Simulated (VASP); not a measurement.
Crystal: CsH.

```xyz
2
Lattice="3.8184 0.0000 0.0000 0.0000 3.8184 0.0000 0.0000 0.0000 3.8184" Properties=species:S:1:pos:R:3 pbc="T T T"
Cs    0.0000    0.0000    0.0000
H     1.9092    1.9092    1.9092
```

The cell comes from a database or a generator and needn't be the stable form of this composition.

```yaml
Program: VASP 6.6.1
Task: relaxation of cell and atoms
Functional: PBEsol
Potentials_or_basis: VASP PAW PBE potentials, release 64 (Cs_sv, H)
Cutoff: 600 eV
k_mesh: 8 × 8 × 8
Occupations: gaussian, width 0.02 eV
Spin: no spin polarisation
```

At the start: pressure -0.8 GPa; volume 27.84 Å³/atom.

**Question.** Where does the relaxation end?

**Answer.** Over 4 steps the energy falls by 5.2 meV/atom and the volume is 26.00 Å³/atom (-6.6 %); space group Pm-3m (No. 221, to 0.05 Å).

The path:
```csv
step,energy change (eV),largest force (eV/Å),pressure (GPa),volume (Å³)
1,0.0000,0.0000,-0.85,55.67
2,-0.0054,0.0000,-0.61,54.50
3,-0.0099,0.0000,-0.19,52.73
4,-0.0104,0.0000,0.01,52.01
```

Final structure:
```
CELL_PARAMETERS angstrom
3.73269 0.00000 0.00000
0.00000 3.73269 0.00000
0.00000 0.00000 3.73269
ATOMIC_POSITIONS crystal
Cs 0.00000 0.00000 0.00000
H 0.50000 0.50000 0.50000
```

Caveat: the PAW data sets were made with another functional, which shifts forces and pressure a little.

Timing: the PBEsol cell relaxation behind this (2 atoms in its input) needed 18 s on one MPI rank of Intel Xeon 6975P-C (Granite Rapids). Launch command: `mpirun -np 1 vasp_std > vasp.out`. The host was shared, so the time is rough.
